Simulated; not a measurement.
**CsCdF₃: enthalpy against pressure**

CsCdF₃, Pm-3m, a = 4.462 Å. The structure is a Materials Project entry; whether it is the stable form wasn't checked. The program: PBEsol, PAW, 420 eV, Γ-centred 6×6×6 mesh on 5 atoms, Gaussian smearing 0.02 eV; no spin polarisation. Cell and atoms are relaxed at each pressure, and no other structure is tried, so the rows at high pressure may lie past a change of phase. y is the enthalpy over the state at zero pressure; there V0 = 17.773 Å³/atom. The pressures are the targets, met within 0.08 GPa.

| P (GPa) | y (eV/atom) |
| --- | --- |
| -1.0 | -0.1118 |
| 0.0 | 0.0000 |
| 1.0 | 0.1100 |
| 4.0 | 0.4308 |
| 12.0 | 1.2346 |
| 25.0 | 2.4336 |
| 50.0 | ? |
| 90.0 | 7.4767 |

**Question.** Fit y = c1 P + c2 P² + c3 P³ to the other rows, say what c1 and c2 mean, and predict the missing value.

**Answer.** Least squares on the rows shown. y = 0.10921 P − 0.00054664 P² + 2.8472×10⁻⁶ P³. Since dH/dP = V, c1 is V0: 0.10921 eV/GPa × 160.2 = 17.495 Å³ against 17.773; c2 = −V0/(2B0) gives B0 = 100 GPa, where a Birch–Murnaghan fit to the volumes of the same runs (not shown) gives 62 GPa: a cubic over this range folds the higher terms into c2. Above P = −c2/(3 c3) = 64 GPa the cubic's slope, the volume, would rise with pressure, so the form fails there. At P = 50.0 the fit asked for gives 4.4498 eV/atom. The run gave 4.5129 eV/atom, so the fit is 0.0631 eV/atom too low, 0.83 % of the span of the series, against an rms of 0.0017 eV/atom on the fitted rows. With a term in P⁴ added, a fit to the same known rows predicts 4.5947 eV/atom, which misses by about as much or more on the other side: the known rows don't fix the higher terms.

Symmetry holds off the tilts and polar distortions that many cubic perovskites undergo.

Run times: 16 of the runs behind this (inputs of 5 atoms) took 6 to 19 s of wall time each (median 9 s), on 1 to 2 threads of AMD EPYC 7R43 (Zen 3) or Intel Xeon Platinum 8488C (Sapphire Rapids). For example: PBEsol cell relaxation, 6 s on 2 threads. Launch command of the longest: `dft run input.yaml --threads 1 --pin off --max-ram 2560MiB --backend cpu --events-out ev --progress --plain --runs-dir out`. The hosts were shared with other jobs. The program was a development build.
